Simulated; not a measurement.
All numbers below come from an electronic-structure code, DFT PBEsol, scalar-relativistic, plane waves, PAW.

Structure of Ga2AsP:

```yaml
crystal:
  lattice:
    - [1.96108, 1.13223, 6.40863]
    - [-1.96108, 1.13223, 6.40863]
    - [0.00000, -2.26446, 6.40863]
  atoms:
    - { symbol: Ga, position: [0.99750, 0.99750, 0.99750] }
    - { symbol: Ga, position: [0.50258, 0.50258, 0.50258] }
    - { symbol: P, position: [0.62511, 0.62511, 0.62511] }
    - { symbol: As, position: [0.12481, 0.12481, 0.12481] }
```

Plane waves to 420 eV, a k mesh through Γ of 12×12×12 on the computed 4-atom cell and Gaussian smearing (0.02 eV); no spin polarisation.

Levels along Γ–T–H2 | H0–L–Γ–S0 | S2–F–Γ, in eV from a zero inside the gap, sorted by energy at each point. Points in fractions of the primitive reciprocal vectors: Γ (0.000 0.000 0.000), T (-0.500 -0.500 -0.500), H2 (-0.500 -0.187 -0.813), H0 (-0.187 0.187 -0.500), L (0.000 0.000 -0.500), S0 (0.000 0.344 -0.344), S2 (-0.344 0.000 -0.656), F (-0.500 0.000 -0.500).
```tsv
point	k (1/Å, with 2π)	band 20	band 21	band 22	band 23	band 24	band 25	band 26
Γ	0.000	-1.79	-0.59	-0.48	-0.48	0.48	0.72	3.13
-	0.245	-1.70	-1.70	-0.69	-0.69	0.75	1.45	3.46
T	0.490	-1.55	-1.55	-0.94	-0.94	0.93	1.41	3.80
-	0.991	-3.23	-3.13	-2.33	-2.04	2.19	2.38	3.17
H2	1.492	-4.53	-4.27	-2.83	-2.63	1.87	2.05	4.57
H0	1.492	-4.53	-4.27	-2.83	-2.63	1.87	2.05	4.57
-	1.792	-4.37	-4.20	-3.06	-2.85	2.98	3.41	3.70
L	2.092	-3.93	-3.79	-2.86	-2.39	1.44	1.91	4.15
-	2.562	-3.97	-2.42	-1.74	-1.62	1.78	2.25	3.02
Γ	3.031	-1.79	-0.59	-0.48	-0.48	0.48	0.72	3.13
-	3.582	-4.28	-3.21	-2.72	-1.13	2.29	3.13	3.71
S0	4.133	-4.68	-4.18	-2.96	-2.60	1.61	3.02	3.69
S2	4.133	-4.68	-4.18	-2.96	-2.60	1.61	3.02	3.69
-	4.383	-4.07	-3.12	-2.92	-2.04	1.11	1.85	2.45
F	4.633	-3.31	-3.29	-1.71	-1.67	0.64	0.85	1.11
-	5.124	-3.83	-2.68	-1.26	-1.19	1.14	1.66	4.03
Γ	5.614	-1.79	-0.59	-0.48	-0.48	0.48	0.72	3.13
```

Time and hardware: a run of the PBEsol single point behind this (4 atoms in its input) needed 5.7 min on one thread of Intel Xeon Platinum 8259CL (Skylake/Cascade Lake), with a peak memory of 1.2 GiB. The command was `dft run input.yaml --threads 1 --pin off --max-ram 2560MiB --backend cpu --events-out ev --progress --plain --runs-dir out`. The host was shared, so the time is rough. The program was a development build.
